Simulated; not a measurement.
**How much do the gradients of KB3H3 depend on the method?**

Cell: a computed structure from the Materials Project (it need not be an observed phase), atoms as given.

Space group Fm-3m (No. 225); a = 8.8999 Å.

| site | Wyckoff | site symmetry | x | y | z |
| --- | --- | --- | --- | --- | --- |
| K | 8c | -43m | 0.2500 | 0.2500 | 0.2500 |
| B | 24e | 4m.m | 0.5000 | 0.8626 | 0.5000 |
| H | 24e | 4m.m | 0.5000 | 0.5000 | 0.7269 |

One atom of each set is listed; the run and its k-mesh use a cell of 14 atoms with edges of 6.29, 6.29, 6.29 Å.

First run. Level of theory: DFT, PBE, plane waves and PAW, scalar-relativistic, 420 eV cutoff, Γ-centred 6×6×6 k-points, Fermi–Dirac smearing 0.05 eV.

```csv
site,V_zz (10²¹ V/m²),η
B,-0.57,0.00
H,1.89,0.00
```

Second run. The same atoms and settings, except that the functional is r2SCAN and the cutoff is 500 eV.

Question: What does the second run give?

Answer: 

| site | V_zz | η | change of V_zz |
| --- | --- | --- | --- |
| B | -0.55 | 0.00 | +0.02 |
| H | 1.89 | 0.00 | 0.00 |

No V_zz moves by more than 0.02. In per cent, |V_zz| changes by -2 on B, -1 on H (all sites that start above 0.5). Sites without a gradient aren't listed.

Cost: of two timed runs behind this (inputs of 14 atoms), the shorter took 8 s of wall time and the longer 17 s, on one thread of Arm Neoverse V1. Launch command: `dft run input.yaml --threads 1 --pin off --max-ram 2560MiB --backend cpu --events-out ev --progress --plain --runs-dir out`. The hosts were shared, so the times are rough. The program was a development build.
